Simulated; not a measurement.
GaP: the effect of functional

GaP:

```
Ga P
1.0
     1.90335    1.09890    6.29953
    -1.90335    1.09890    6.29953
     0.00000   -2.19780    6.29953
Ga P
2 2
Direct
  0.56463 0.56463 0.56463
  0.43537 0.43537 0.43537
  0.94261 0.94261 0.94261
  0.05739 0.05739 0.05739
```

Measurements of this composition are mostly on another form, of space group No. 216.

The cell isn't the ideal one: volume scaled by 0.94.

Alike in all runs:

| Item | Value |
| --- | --- |
| Program | unnamed code |
| Task | single point |
| Potentials or basis | all-electron LAPW, scalar-relativistic |
| Basis error allowed | 0.002 eV/atom |
| k mesh | 8 × 8 × 8 |
| Occupations | fermi-dirac, width 0.05 eV |
| Spin | no spin polarisation |

```csv
functional,cutoff,gap on the mesh (eV),pressure (GPa),largest force (eV/Å)
LDA,300 eV (chosen from the basis error),0.71,-0.3,0.30
PBEsol,299 eV (chosen from the basis error),0.72,1.9,0.28
r2SCAN,299 eV (chosen from the basis error),?,?,?
```

Q: What does the run with functional r2SCAN give?

A: gap on the mesh 1.06 eV; pressure 2.8 GPa; largest force 0.23 eV/Å.

A k mesh can miss the band edges.

Runs at the PBE level aren't shown here.

Wall times with 4 atoms in the input: LDA single point, 22 s; PBEsol single point, 22 s; r2SCAN single point, 25 s. They ran on 2 threads of Arm Neoverse V2. This isn't a like-for-like benchmark. The hosts were shared, and the program was a development build.
